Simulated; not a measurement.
**Straining CaCd**

Level of theory: DFT r2SCAN, scalar-relativistic, plane waves, PAW. Run with 500 eV cutoff, 12×12×12 k-mesh, Gaussian smearing of 0.10 eV, no spin polarisation.

Starting point, cell and atoms relaxed:

```
CELL_PARAMETERS angstrom
3.81636 0.00000 0.00000
0.00000 3.81636 0.00000
0.00000 0.00000 3.81636
ATOMIC_POSITIONS crystal
Ca 0.00000 0.00000 0.00000
Cd 0.50000 0.50000 0.50000
```

Deformation: biaxial strain in the a-b plane, with the length and tilt of c and the atoms relaxed, all within the symmetry that the strain leaves. Energies are extrapolated to zero smearing.

| strain (%) | ΔE (meV/atom) | a (Å) | b (Å) | c (Å) |
| --- | --- | --- | --- | --- |
| -6.0 | 27.1 | 3.587 | 3.587 | 4.123 |
| -4.0 | 11.7 | 3.664 | 3.664 | 4.021 |
| -2.0 | 2.5 | 3.740 | 3.740 | 3.920 |
| +0.0 | 0.0 | 3.816 | 3.816 | 3.816 |
| +2.0 | 2.9 | 3.893 | 3.893 | 3.744 |
| +4.0 | 13.1 | 3.969 | 3.969 | 3.694 |
| +6.0 | 31.1 | 4.045 | 4.045 | 3.642 |

Does one stiffness describe the whole range?

No: the innermost pair of points gives (1/V) d²E/dε² = 78 GPa and a cubic fit over all points 94 GPa, so terms beyond the third order count over this range.

How does the free axis c answer a small strain?

Between the innermost points its strain is -1.15 times the applied one.

Wall times with 2 atoms in the input, where recorded: r2SCAN single point, 13 s; r2SCAN cell relaxation (6 runs), 84 s to 2.2 min each. They ran on one thread (processor not recorded). The times give a sense of scale, and aren't a controlled comparison. The program was a development build.
